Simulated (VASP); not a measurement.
# ZnS in VASP: relaxing the cell with several functionals, part 2 of 2

VASP 6.6.1, plane waves, PAW.

### 3 Relaxation with PBEsol

Contents of INCAR:

```
ENCUT = 600.000000
SIGMA = 0.020000
EDIFF = 1.00e-07
EDIFFG = -5.00e-03
GGA = PS
PREC = Accurate
IBRION = 2
ISIF = 3
ISMEAR = -1
NBANDS = 16
NELM = 120
NSW = 40
LASPH = .TRUE.
LCHARG = .FALSE.
LWAVE = .FALSE.
LREAL = .FALSE.
```

Contents of KPOINTS:

```
KPOINTS created by Atomic Simulation Environment
0
Gamma
8 8 8
0 0 0
```

Contents of POSCAR:

```
Zn S
 1.0000000000000000
    -0.0000000000000000    2.7217598838326502    2.7217598838326502
     2.7217598838326502    0.0000000000000000    2.7217598838326502
     2.7217598838326502    2.7217598838326502    0.0000000000000000
 Zn  S
   1   1
Cartesian
  0.0000000000000000  0.0000000000000000  0.0000000000000000
  1.3608799419163251  1.3608799419163251  1.3608799419163251
```

OSZICAR:

```text
N       E                     dE             d eps       ncg     rms          rms(c)
DAV:   1     0.933999941241E+02    0.93400E+02   -0.97889E+03   928   0.150E+03
DAV:   2    -0.151307862504E+01   -0.94913E+02   -0.88286E+02  1064   0.278E+02
DAV:   3    -0.790044518462E+01   -0.63874E+01   -0.63569E+01  1120   0.682E+01
DAV:   4    -0.797227622912E+01   -0.71831E-01   -0.71812E-01  1152   0.743E+00
DAV:   5    -0.797309624478E+01   -0.82002E-03   -0.82000E-03  1136   0.768E-01    0.637E+00
DAV:   6    -0.759247981348E+01    0.38062E+00   -0.78391E-01  1368   0.320E+01    0.504E+00
DAV:   7    -0.757341665742E+01    0.19063E-01   -0.22009E-01  1104   0.461E+00    0.244E+00
DAV:   8    -0.757007510788E+01    0.33415E-02   -0.47595E-03  1296   0.836E-01    0.566E-01
DAV:   9    -0.756992059008E+01    0.15452E-03   -0.91197E-04  1144   0.264E-01    0.957E-02
DAV:  10    -0.757001071599E+01   -0.90126E-04   -0.15425E-04  1112   0.927E-02    0.279E-02
DAV:  11    -0.757000249784E+01    0.82182E-05   -0.25504E-05  1120   0.432E-02    0.674E-03
DAV:  12    -0.757000280783E+01   -0.31000E-06   -0.24778E-06  1152   0.193E-02    0.396E-03
DAV:  13    -0.757000278155E+01    0.26289E-07   -0.29227E-07  1168   0.447E-03
   1 F= -.75700028E+01 E0= -.75700028E+01  d E =-.757000E+01
       N       E                     dE             d eps       ncg     rms          rms(c)
DAV:   1    -0.831480682550E+01   -0.74480E+00   -0.72925E+00  1184   0.539E+01    0.630E+00
DAV:   2    -0.768224810838E+01    0.63256E+00   -0.22485E+00  1080   0.494E+01    0.229E+00
DAV:   3    -0.760910081558E+01    0.73147E-01   -0.12562E-01  1272   0.760E+00    0.106E+00
DAV:   4    -0.759068628210E+01    0.18415E-01   -0.26263E-02  1232   0.220E+00    0.588E-01
DAV:   5    -0.758772143492E+01    0.29648E-02   -0.27154E-03  1528   0.114E+00    0.193E-01
DAV:   6    -0.758735295428E+01    0.36848E-03   -0.12139E-03  1200   0.344E-01    0.610E-02
DAV:   7    -0.758735910139E+01   -0.61471E-05   -0.55668E-05  1320   0.975E-02    0.134E-02
DAV:   8    -0.758735969219E+01   -0.59080E-06   -0.14046E-05  1136   0.359E-02    0.293E-03
DAV:   9    -0.758735977388E+01   -0.81687E-07   -0.19993E-07  1072   0.707E-03
   2 F= -.75873598E+01 E0= -.75873598E+01  d E =-.173570E-01
       N       E                     dE             d eps       ncg     rms          rms(c)
DAV:   1    -0.762567054020E+01   -0.38311E-01   -0.39680E-01  1144   0.137E+01    0.137E+00
DAV:   2    -0.759392716266E+01    0.31743E-01   -0.89309E-02  1152   0.822E+00    0.530E-01
DAV:   3    -0.759023628693E+01    0.36909E-02   -0.37559E-03  1120   0.554E-01    0.242E-01
DAV:   4    -0.758932364598E+01    0.91264E-03   -0.43313E-04  1224   0.347E-01    0.116E-01
DAV:   5    -0.758917043496E+01    0.15321E-03   -0.13467E-04  1392   0.190E-01    0.189E-02
DAV:   6    -0.758916953292E+01    0.90204E-06   -0.33031E-05  1064   0.515E-02    0.106E-02
DAV:   7    -0.758917046269E+01   -0.92978E-06   -0.12163E-06  1216   0.144E-02    0.266E-03
DAV:   8    -0.758917032770E+01    0.13499E-06   -0.49732E-07  1096   0.833E-03    0.724E-04
DAV:   9    -0.758917033909E+01   -0.11391E-07   -0.20493E-08   520   0.313E-03
   3 F= -.75891703E+01 E0= -.75891703E+01  d E =-.191676E-01
```

From OUTCAR:

```text
k-points           NKPTS =     29   k-points in BZ     NKDIM =     29   number of bands    NBANDS=     16

   NELECT =      18.0000    total number of electrons

   dimension x,y,z NGX =    32 NGY =   32 NGZ =   32
   dimension x,y,z NGXF=    64 NGYF=   64 NGZF=   64

  energy-cutoff  :      600.00
  volume of cell :       38.52
      direct lattice vectors                 reciprocal lattice vectors
     0.000000000  2.680508812  2.680508812    -0.186531750  0.186531750  0.186531750
     2.680508812 -0.000000000  2.680508812     0.186531750 -0.186531750  0.186531750
     2.680508812  2.680508812  0.000000000     0.186531750  0.186531750 -0.186531750

 k-points in reciprocal lattice and weights: KPOINTS created by Atomic Simulation Env
   0.00000000  0.00000000  0.00000000       0.002
   0.12500000  0.00000000  0.00000000       0.016
   0.25000000  0.00000000  0.00000000       0.016
   0.37500000  0.00000000  0.00000000       0.016
   0.50000000  0.00000000  0.00000000       0.008
   0.12500000  0.12500000  0.00000000       0.012
   0.25000000  0.12500000  0.00000000       0.047
   0.37500000  0.12500000  0.00000000       0.047
[... 21 more k-points ...]

 E-fermi :   2.7062

 k-point     1 :       0.0000    0.0000    0.0000
  band No.  band energies     occupation
      1     -11.0861      2.00000
      2      -4.2324      2.00000
      3      -4.2324      2.00000
      4      -4.2324      2.00000
      5      -3.7045      2.00000
      6      -3.7045      2.00000
      7       2.2397      2.00000
      8       2.2397      2.00000
      9       2.2397      2.00000
     10       4.3218      0.00000
     11       8.5301      0.00000
     12       8.5301      0.00000
     13       8.5301      0.00000
     14      14.0034      0.00000
     15      14.0034      0.00000
     16      14.0135      0.00000

 k-point     2 :       0.1250    0.0000    0.0000
  band No.  band energies     occupation
      1     -10.9625      2.00000
      2      -4.2350      2.00000
      3      -4.2102      2.00000
      4      -4.2102      2.00000
      5      -3.7064      2.00000
      6      -3.7064      2.00000
      7       1.0804      2.00000
      8       2.0833      2.00000
      9       2.0833      2.00000
     10       5.1594      0.00000
     11       8.4416      0.00000
     12       8.7945      0.00000
     13       8.7945      0.00000
     14      13.3649      0.00000
     15      13.3649      0.00000
     16      14.8038      0.00000

 k-point     3 :       0.2500    0.0000    0.0000
  band No.  band energies     occupation
      1     -10.6382      2.00000
      2      -4.1972      2.00000
      3      -4.1617      2.00000
      4      -4.1617      2.00000
      5      -3.7032      2.00000
      6      -3.7032      2.00000
      7      -0.6941      2.00000
      8       1.7445      2.00000
      9       1.7445      2.00000
     10       5.6726      0.00000
     11       9.1212      0.00000
     12       9.1730      0.00000
     13       9.1730      0.00000
     14      13.1546      0.00000
     15      13.1546      0.00000
     16      14.2830      0.00000

 k-point     4 :       0.3750    0.0000    0.0000
  band No.  band energies     occupation
      1     -10.2670      2.00000
      2      -4.1237      2.00000
      3      -4.1237      2.00000
      4      -3.9864      2.00000
      5      -3.6851      2.00000
      6      -3.6851      2.00000
      7      -2.2687      2.00000
      8       1.4442      2.00000
      9       1.4442      2.00000
     10       5.5645      0.00000
     11       9.1476      0.00000
     12       9.1476      0.00000
     13      10.4504      0.00000
     14      13.9469      0.00000
     15      14.3050      0.00000
     16      14.3050      0.00000

[... the tables of k-points 5 to 29 left out ...]

  Total       -0.0034784     -0.0034784     -0.0034784     -0.0000000      0.0000000     -0.0000000
  in kB       -0.1446820     -0.1446820     -0.1446820     -0.0000000      0.0000000     -0.0000000
  external PRESSURE =      -0.1446820 kB  Pullay stress =       0.0000000 kB

 POSITION                                       TOTAL-FORCE (eV/Angst)
 -----------------------------------------------------------------------------------
      0.00000      0.00000      0.00000        -0.000000     -0.000000     -0.000000
      1.34025      1.34025      1.34025         0.000000      0.000000      0.000000
 -----------------------------------------------------------------------------------
    total drift:                                0.000000      0.000000      0.000001

  FREE ENERGIE OF THE ION-ELECTRON SYSTEM (eV)
  ---------------------------------------------------
  free  energy   TOTEN  =        -7.5891703391 eV

  energy  without entropy=       -7.5891703391  energy(sigma->0) =       -7.58917034
```

CONTCAR

```
Zn S
   1.00000000000000
     0.0000000000000000    2.6805088123510079    2.6805088123510079
     2.6805088123510079   -0.0000000000000000    2.6805088123510079
     2.6805088123510079    2.6805088123510079    0.0000000000000000
  Zn              S
     1     1
Direct
     0.0000000000000000    0.0000000000000000    0.0000000000000000
     0.2500000000000000    0.2500000000000000    0.2500000000000000

  0.00000000E+00  0.00000000E+00  0.00000000E+00
  0.00000000E+00  0.00000000E+00  0.00000000E+00
```

|  | before | after | change |
| --- | --- | --- | --- |
| a (Å) | 5.444 | 5.361 | -1.52 % |
| volume (Å³/atom) | 20.163 | 19.260 | -4.48 % |
| shortest distance (Å) | 2.357 | 2.321 | -1.52 % |
| space group | F-43m | F-43m | same |

### 4 LDA: cell and atoms

Edit INCAR of step 3 so:

```diff
@@ -4,3 +4,3 @@
 EDIFFG = -5.00e-03
-GGA = PS
+GGA = CA
 PREC = Accurate
```

KPOINTS is that of step 3.

POSCAR is that of step 3.

Potentials: the recommended LDA PAW datasets, 18 valence electrons in the neutral cell.

OSZICAR:

```text
N       E                     dE             d eps       ncg     rms          rms(c)
DAV:   1     0.930792199242E+02    0.93079E+02   -0.97959E+03   928   0.151E+03
DAV:   2    -0.208335911958E+01   -0.95163E+02   -0.88612E+02  1064   0.280E+02
DAV:   3    -0.850074454005E+01   -0.64174E+01   -0.63870E+01  1120   0.687E+01
DAV:   4    -0.857350336054E+01   -0.72759E-01   -0.72739E-01  1152   0.750E+00
DAV:   5    -0.857435609699E+01   -0.85274E-03   -0.85272E-03  1136   0.783E-01    0.656E+00
DAV:   6    -0.818282067272E+01    0.39154E+00   -0.73567E-01  1408   0.302E+01    0.513E+00
DAV:   7    -0.815618119299E+01    0.26639E-01   -0.20267E-01  1136   0.449E+00    0.247E+00
DAV:   8    -0.815007043752E+01    0.61108E-02   -0.45256E-03  1376   0.959E-01    0.523E-01
DAV:   9    -0.814959856607E+01    0.47187E-03   -0.94258E-04  1104   0.241E-01    0.900E-02
DAV:  10    -0.814961196325E+01   -0.13397E-04   -0.62920E-05  1136   0.577E-02    0.109E-02
DAV:  11    -0.814961100490E+01    0.95835E-06   -0.30796E-06  1368   0.234E-02    0.308E-03
DAV:  12    -0.814961110726E+01   -0.10236E-06   -0.79669E-07  1168   0.645E-03    0.121E-03
DAV:  13    -0.814961108828E+01    0.18975E-07   -0.48635E-08   704   0.275E-03
   1 F= -.81496111E+01 E0= -.81496111E+01  d E =-.814961E+01
       N       E                     dE             d eps       ncg     rms          rms(c)
DAV:   1    -0.106746661802E+02   -0.25251E+01   -0.22839E+01  1192   0.923E+01    0.119E+01
DAV:   2    -0.857900915135E+01    0.20957E+01   -0.93811E+00   936   0.992E+01    0.440E+00
DAV:   3    -0.827456670602E+01    0.30444E+00   -0.81194E-01  1200   0.218E+01    0.194E+00
DAV:   4    -0.821483904982E+01    0.59728E-01   -0.15272E-01  1168   0.333E+00    0.118E+00
DAV:   5    -0.820515718110E+01    0.96819E-02   -0.58393E-03  1512   0.233E+00    0.659E-01
DAV:   6    -0.820080727889E+01    0.43499E-02   -0.35021E-03  1536   0.144E+00    0.900E-02
DAV:   7    -0.820095327805E+01   -0.14600E-03   -0.14802E-03   960   0.327E-01    0.528E-02
DAV:   8    -0.820095496636E+01   -0.16883E-05   -0.91987E-06  1336   0.103E-01    0.214E-02
DAV:   9    -0.820095538261E+01   -0.41625E-06   -0.37160E-06  1024   0.204E-02    0.598E-03
DAV:  10    -0.820095535230E+01    0.30303E-07   -0.42613E-07  1120   0.209E-02
   2 F= -.82009554E+01 E0= -.82009554E+01  d E =-.513443E-01
       N       E                     dE             d eps       ncg     rms          rms(c)
DAV:   1    -0.834839847472E+01   -0.14744E+00   -0.15098E+00  1128   0.275E+01    0.267E+00
DAV:   2    -0.822719644636E+01    0.12120E+00   -0.33323E-01  1152   0.154E+01    0.105E+00
DAV:   3    -0.821277422640E+01    0.14422E-01   -0.14345E-02  1104   0.102E+00    0.485E-01
DAV:   4    -0.820906746293E+01    0.37068E-02   -0.13732E-03  1224   0.664E-01    0.215E-01
DAV:   5    -0.820850085948E+01    0.56660E-03   -0.51085E-04  1440   0.368E-01    0.368E-02
DAV:   6    -0.820849851190E+01    0.23476E-05   -0.12112E-04  1040   0.980E-02    0.195E-02
DAV:   7    -0.820849941555E+01   -0.90364E-06   -0.35354E-06  1408   0.253E-02    0.416E-03
DAV:   8    -0.820849923749E+01    0.17806E-06   -0.16507E-06  1184   0.149E-02    0.146E-03
DAV:   9    -0.820849923902E+01   -0.15307E-08   -0.60603E-08   520   0.512E-03
   3 F= -.82084992E+01 E0= -.82084992E+01  d E =-.588882E-01
```

From OUTCAR:

```text
k-points           NKPTS =     29   k-points in BZ     NKDIM =     29   number of bands    NBANDS=     16

   NELECT =      18.0000    total number of electrons

   dimension x,y,z NGX =    32 NGY =   32 NGZ =   32
   dimension x,y,z NGXF=    64 NGYF=   64 NGZF=   64

  energy-cutoff  :      600.00
  volume of cell :       37.25
      direct lattice vectors                 reciprocal lattice vectors
     0.000000000  2.650745742  2.650745742    -0.188626164  0.188626164  0.188626164
     2.650745742 -0.000000000  2.650745742     0.188626164 -0.188626164  0.188626164
     2.650745742  2.650745742 -0.000000000     0.188626164  0.188626164 -0.188626164

 k-points in reciprocal lattice and weights: KPOINTS created by Atomic Simulation Env
   0.00000000  0.00000000  0.00000000       0.002
   0.12500000  0.00000000  0.00000000       0.016
   0.25000000  0.00000000  0.00000000       0.016
   0.37500000  0.00000000  0.00000000       0.016
   0.50000000  0.00000000  0.00000000       0.008
   0.12500000  0.12500000  0.00000000       0.012
   0.25000000  0.12500000  0.00000000       0.047
   0.37500000  0.12500000  0.00000000       0.047
[... 21 more k-points ...]

 E-fermi :   2.9212

 k-point     1 :       0.0000    0.0000    0.0000
  band No.  band energies     occupation
      1     -11.0406      2.00000
      2      -4.2589      2.00000
      3      -4.2589      2.00000
      4      -4.2589      2.00000
      5      -3.7091      2.00000
      6      -3.7091      2.00000
      7       2.4862      2.00000
      8       2.4862      2.00000
      9       2.4862      2.00000
     10       4.6345      0.00000
     11       8.6974      0.00000
     12       8.6974      0.00000
     13       8.6974      0.00000
     14      14.3089      0.00000
     15      14.3089      0.00000
     16      14.3307      0.00000

 k-point     2 :       0.1250    0.0000    0.0000
  band No.  band energies     occupation
      1     -10.9091      2.00000
      2      -4.2623      2.00000
      3      -4.2356      2.00000
      4      -4.2356      2.00000
      5      -3.7112      2.00000
      6      -3.7112      2.00000
      7       1.2879      2.00000
      8       2.3196      2.00000
      9       2.3196      2.00000
     10       5.4729      0.00000
     11       8.6319      0.00000
     12       8.9734      0.00000
     13       8.9734      0.00000
     14      13.6423      0.00000
     15      13.6423      0.00000
     16      15.1147      0.00000

 k-point     3 :       0.2500    0.0000    0.0000
  band No.  band energies     occupation
      1     -10.5627      2.00000
      2      -4.2245      2.00000
      3      -4.1848      2.00000
      4      -4.1848      2.00000
      5      -3.7079      2.00000
      6      -3.7079      2.00000
      7      -0.5583      2.00000
      8       1.9612      2.00000
      9       1.9612      2.00000
     10       5.9388      0.00000
     11       9.3661      0.00000
     12       9.3661      0.00000
     13       9.3905      0.00000
     14      13.4243      0.00000
     15      13.4243      0.00000
     16      14.5531      0.00000

 k-point     4 :       0.3750    0.0000    0.0000
  band No.  band energies     occupation
      1     -10.1635      2.00000
      2      -4.1454      2.00000
      3      -4.1454      2.00000
      4      -4.0057      2.00000
      5      -3.6884      2.00000
      6      -3.6884      2.00000
      7      -2.2053      2.00000
      8       1.6453      2.00000
      9       1.6453      2.00000
     10       5.8029      0.00000
     11       9.3373      0.00000
     12       9.3373      0.00000
     13      10.7573      0.00000
     14      14.2294      0.00000
     15      14.6070      0.00000
     16      14.6070      0.00000

[... the tables of k-points 5 to 29 left out ...]

  Total        0.0000258      0.0000258      0.0000258     -0.0000000     -0.0000000      0.0000000
  in kB        0.0011097      0.0011097      0.0011097     -0.0000000     -0.0000000      0.0000000
  external PRESSURE =       0.0011097 kB  Pullay stress =       0.0000000 kB

 POSITION                                       TOTAL-FORCE (eV/Angst)
 -----------------------------------------------------------------------------------
      0.00000      0.00000      0.00000         0.000000      0.000000      0.000000
      1.32537      1.32537      1.32537        -0.000000     -0.000000     -0.000000
 -----------------------------------------------------------------------------------
    total drift:                                0.000000      0.000000      0.000000

  FREE ENERGIE OF THE ION-ELECTRON SYSTEM (eV)
  ---------------------------------------------------
  free  energy   TOTEN  =        -8.2084992390 eV

  energy  without entropy=       -8.2084992390  energy(sigma->0) =       -8.20849924
```

CONTCAR

```
Zn S
   1.00000000000000
     0.0000000000000000    2.6507457419843452    2.6507457419843452
     2.6507457419843452   -0.0000000000000000    2.6507457419843452
     2.6507457419843452    2.6507457419843452   -0.0000000000000000
  Zn              S
     1     1
Direct
     0.0000000000000000    0.0000000000000000    0.0000000000000000
     0.2500000000000000    0.2500000000000000    0.2500000000000000

  0.00000000E+00  0.00000000E+00  0.00000000E+00
  0.00000000E+00  0.00000000E+00  0.00000000E+00
```

|  | before | after | change |
| --- | --- | --- | --- |
| a (Å) | 5.444 | 5.301 | -2.61 % |
| volume (Å³/atom) | 20.163 | 18.625 | -7.62 % |
| shortest distance (Å) | 2.357 | 2.296 | -2.61 % |
| space group | F-43m | F-43m | same |

### 5 Results

The summary covers parts 1 to 2.

| level | a (Å) | volume (Å³/atom) | space group | unnamed code: volume (Å³/atom) |
| --- | --- | --- | --- | --- |
| r2SCAN | 5.390 | 19.570 | F-43m | 19.554 |
| PBEsol | 5.361 | 19.260 | F-43m | 19.213 |
| LDA | 5.301 | 18.625 | F-43m | 18.575 |

The r2SCAN run changed the volume by -2.9 % from its own start of 20.16 Å³/atom. The volume spreads over 5.1 %, from LDA to r2SCAN. A measured a is 5.409 Å (quoted in “Photocatalytic Degradation of Rhodamine B Dye and Hydrogen Evolution by Hydrothermally Synthesized NaBH4—Spiked ZnS Nanostructures”, 2022, pmc:9046778); the misses are r2SCAN -0.4 %, PBEsol -0.9 %, LDA -2.0 %. The two programs differ by at most 0.27 % in volume, much less than the spread of the functionals. The two codes have different PAW datasets and cutoffs. LDA means the Perdew–Zunger form in VASP and the Perdew–Wang form in the unnamed code.
